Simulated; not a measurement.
Time and memory for Na₂PdF₆

```yaml
crystal:
  lattice:
    - [9.183590854, 0.0, 0.0]
    - [-4.591795427, 7.9532229775, 0.0]
    - [0.0, 0.0, 5.0919493808]
  atoms:
    - { symbol: Na, position: [0.297460655, 0.0, 0.5] }
    - { symbol: Na, position: [0.0, 0.297460655, 0.5] }
    - { symbol: Na, position: [0.702539345, 0.702539345, 0.5] }
    - { symbol: Na, position: [0.631327145, 0.0, 0.0] }
    - { symbol: Na, position: [0.0, 0.631327145, 0.0] }
    - { symbol: Na, position: [0.368672855, 0.368672855, 0.0] }
    - { symbol: Pd, position: [0.3333333333, 0.6666666667, 0.49373554] }
    - { symbol: Pd, position: [0.6666666667, 0.3333333333, 0.50626446] }
    - { symbol: Pd, position: [0.0, 0.0, 0.0] }
    - { symbol: F, position: [0.4680107333, 0.2483973067, 0.29279075] }
    - { symbol: F, position: [0.7516026933, 0.2196134267, 0.29279075] }
    - { symbol: F, position: [0.2483973067, 0.4680107333, 0.70720925] }
    - { symbol: F, position: [0.7803865733, 0.5319892667, 0.29279075] }
    - { symbol: F, position: [0.2196134267, 0.7516026933, 0.70720925] }
    - { symbol: F, position: [0.5319892667, 0.7803865733, 0.70720925] }
    - { symbol: F, position: [0.1073421933, 0.2004780167, 0.2093103] }
    - { symbol: F, position: [0.7995219833, 0.9068641767, 0.2093103] }
    - { symbol: F, position: [0.2004780167, 0.1073421933, 0.7906897] }
    - { symbol: F, position: [0.0931358233, 0.8926578067, 0.2093103] }
    - { symbol: F, position: [0.9068641767, 0.7995219833, 0.7906897] }
    - { symbol: F, position: [0.8926578067, 0.0931358233, 0.7906897] }
    - { symbol: F, position: [0.1358696333, 0.5480004367, 0.27947511] }
    - { symbol: F, position: [0.4519995633, 0.5878691967, 0.27947511] }
    - { symbol: F, position: [0.5480004367, 0.1358696333, 0.72052489] }
    - { symbol: F, position: [0.4121308033, 0.8641303667, 0.27947511] }
    - { symbol: F, position: [0.5878691967, 0.4519995633, 0.72052489] }
    - { symbol: F, position: [0.8641303667, 0.4121308033, 0.72052489] }
kpoints:
  mp_grid: { grid: [3, 3, 5] }
scf:
  occupations: { method: fermi_dirac, width: 0.02 }
hamiltonian:
  xc: pbe
  pseudopotentials: { kind: paw }
output:
  forces: true
  stress: true
  populations: true
  efg:
    quadrupole_moments_barn: { Na: 0.104, Pd: 0.66 }
    contact_densities: true
```

```sh
dft run input.yaml --threads 2 --pin off --max-ram 5120MiB --backend cpu --events-out ev --progress --plain --runs-dir out
```

It runs on 2 threads of Arm Neoverse V1 (aarch64; 28 cores open to the job, memory cap 5.0 GiB, no GPU), a shared host with a load of 0.9 a core.

Question: How much time and memory should be set aside?

Answer: About 61 s of wall time (2 min of CPU time) and 1.1 GiB. The run holds 234 valence electrons in 144 bands, about 7265 plane waves a k-point and 11 irreducible k-points, and took 9 SCF iterations. Times on a shared host vary by tens of per cent.
